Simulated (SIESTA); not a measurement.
# CuCl2 under changes of volume

One of the cells (29.413 Å³/atom); the others are scaled copies at fixed shape and fractional positions:

```
Cu Cl
1.0
     4.52065    0.00000    0.00000
     0.00000    4.52065    0.00000
     0.00000    0.00000    4.31771
Cu Cl
1 2
Cartesian
  0.0000 0.0000 0.0000
  0.0000 2.2603 0.0000
  2.2603 0.0000 0.0000
```

Measurements of this composition are mostly on another form, of space group No. 12.

| Quantity | Value |
| --- | --- |
| Program | SIESTA 5.4.2 |
| Functional | LDA |
| Potentials or basis | PseudoDojo 0.4 standard (LDA files) |
| Basis | DZP (energy shift 0.003 Ry; two zetas on semicore shells) |
| Grid cutoff | 800 Ry |
| Energy shift | 0.003 Ry |
| k mesh | 6 × 6 × 6 |
| Occupations | fermi-dirac, width 0.05 eV |
| Spin | no spin polarisation |

| volume (Å³/atom) | energy over the lowest point (meV/atom) | pressure (GPa) |
| --- | --- | --- |
| 27.648 | 0.00 | -0.2 |
| 28.236 | 2.35 | -1.1 |
| 28.824 | 7.89 | -1.9 |
| 29.413 | 16.27 | -2.6 |
| 30.001 | 27.09 | -3.2 |
| 30.589 | 40.05 | -3.8 |
| 31.177 | ? | ? |

Q: What does the run at 31.177 Å³/atom give?

A: Energy over the lowest point 54.90 meV/atom; pressure -4.3 GPa.

Worked out: A Birch-Murnaghan fit of order 3 (a polynomial in V^(-2/3)) to the other rows has its minimum at 27.55 Å³/atom, just outside them, with B0 = V·E''(V) = 48 GPa and B' = 5.2 at fixed shape and positions, which overstates the stiffness. It gives 54.89 meV/atom at 31.177 Å³/atom, against the run's 54.90, and -dE/dV = -4.3 GPa, against -4.3.

Energies are extrapolated to zero smearing.

Caveats: short orbitals over semicore shells can move pressures by several GPa; the basis of atomic orbitals isn't converged, which shifts pressures, moduli and gaps; an odd number of electrons without spin polarisation forces a metal; a magnetic or distorted state may lie lower; the run has no spin polarisation.

Run times: 7 timed runs behind this (LDA single point; inputs of 3 atoms) took 71 to 87 s of wall time each (median 80 s), on one thread of Intel Xeon at 2.5 GHz (Skylake/Cascade Lake). Launch command of the longest: `siesta < CuCl2.fdf > CuCl2.out 2>&1`. The hosts were shared with other jobs, which can slow a run.
